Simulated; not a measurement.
# VS2: what changed settings do

The reference input for the program (plane-wave DFT with PAW):

```yaml
crystal:
  lattice:
    - [3.2696652275, 0.0, 0.0]
    - [-1.6348326138, 2.8316131489, 0.0]
    - [0.0, 0.0, 5.93307177]
  atoms:
    - { symbol: V, position: [0.0, 0.0, 0.0], spin: -2.0 }
    - { symbol: S, position: [0.66666667, 0.33333333, 0.76062333] }
    - { symbol: S, position: [0.33333333, 0.66666667, 0.23937667] }
basis:
  ecutwfc: 420
kpoints:
  mp_grid: { grid: [6, 6, 4] }
hamiltonian:
  xc: pbe
scf:
  occupations: { method: gaussian, width: 0.1 }
  lower_state_search: "off"
output:
  forces: true
  stress: true
  eigenvalues: true
  populations: true
magnetization:
  spin_polarized: true
```

Command:

```bash
dft run input.yaml --threads 1 --pin off --max-ram 1331MiB --backend cpu --events-out ev --progress --plain --runs-dir out
```

The run converges in 19 SCF iterations on 24 irreducible k-points: pressure -1.03 GPa, largest force 0.203 eV/Å, no gap, cell moment -0.62 μB.

These settings were drawn at random to show what each does; none of the numbers is a converged property of the crystal. Each trial's input is given as a difference from the reference's; energies are extrapolated to zero smearing where there is one, and pressure is positive in compression.

**Question.** Trial 1:

```diff
 basis:
-  ecutwfc: 420
+  ecutwfc: 280
```

How does this run end?

**Answer.** The run converges in 17 SCF iterations on 24 irreducible k-points: energy 161 meV per atom above the reference, pressure -0.37 GPa, largest force 0.254 eV/Å, no gap, cell moment -0.62 μB. It warns that the cutoff lies under the recommended one, 420 eV for these potentials.

**Question.** Trial 2:

```diff
 kpoints:
-  mp_grid: { grid: [6, 6, 4] }
+  mp_grid: { grid: [2, 1, 1], shift: [0.5, 0.5, 0] }
 hamiltonian:
-  xc: pbe
+  xc: pw92
+  hubbard:
+    sites: [{ species: V, l: d, u_eff: 0.8 }]
+    projectors: ortho-atomic
 scf:
-  occupations: { method: gaussian, width: 0.1 }
+  occupations: { method: tetrahedron_uncorrected }
+  max_iter: 30
+  convergence: { dr2_threshold: "1e-11 eV" }
+accuracy: medium
```

How does this run end?

**Answer.** The run converges in 18 SCF iterations on 1 irreducible k-point: pressure -12.38 GPa, largest force 0.802 eV/Å, gap on the sampled k-points 0.84 eV (the reference is a metal, so it comes from the sampling or the changed settings), cell moment -1.00 μB. It warns that the printed bands weren't solved further after the SCF; that the mesh lowers the symmetry. Under a U the state reached may not be the lowest.

**Question.** Trial 3 (volume scaled):

```diff
 crystal:
   lattice:
-    - [3.2696652275, 0.0, 0.0]
-    - [-1.6348326138, 2.8316131489, 0.0]
-    - [0.0, 0.0, 5.93307177]
+    - [3.3854074708, 0.0, 0.0]
+    - [-1.6927037354, 2.9318488718, 0.0]
+    - [0.0, 0.0, 6.1430954233]
 basis:
-  ecutwfc: 420
+  ecutwfc: "20 Ry"
 scf:
+  max_iter: 80
+  convergence: { dr2_threshold: "1e-4 eV" }
```

What happens?

**Answer.** The run converges in 12 SCF iterations on 24 irreducible k-points: energy 279 meV per atom above the reference, pressure -7.95 GPa, largest force 0.910 eV/Å, no gap, cell moment -0.92 μB. It warns that the cutoff lies under the recommended one, 420 eV for these potentials; that the SCF threshold is loose for the forces; that not every printed level is settled; that the SCF threshold is loose for the stress.

**Question.** Trial 4:

```diff
 basis:
-  ecutwfc: 420
+  ecutwfc: 40
+  ecutrho_ratio: 10
 scf:
+  mixing: { algorithm: msr1, ndim: 3, preconditioner: none }
+  initial_density: { chi_scale: 0, normalization: atom }
+  max_iter: 70
```

How does this run end?

**Answer.** The run converges in 15 SCF iterations on 24 irreducible k-points: energy 210 eV per atom above the reference, pressure -1299 GPa (unreliable at so low a cutoff), largest force 4.988 eV/Å (unreliable too), no gap, cell moment 0.00 μB. It warns that the cutoff lies under the recommended one, 420 eV for these potentials; that the starting moments were lost.

Cost: 5 timed runs behind this (inputs of 3 atoms) needed 1.8 to 14 s of wall time each (median 6.1 s), on one thread (processor not recorded). The program was a development build.
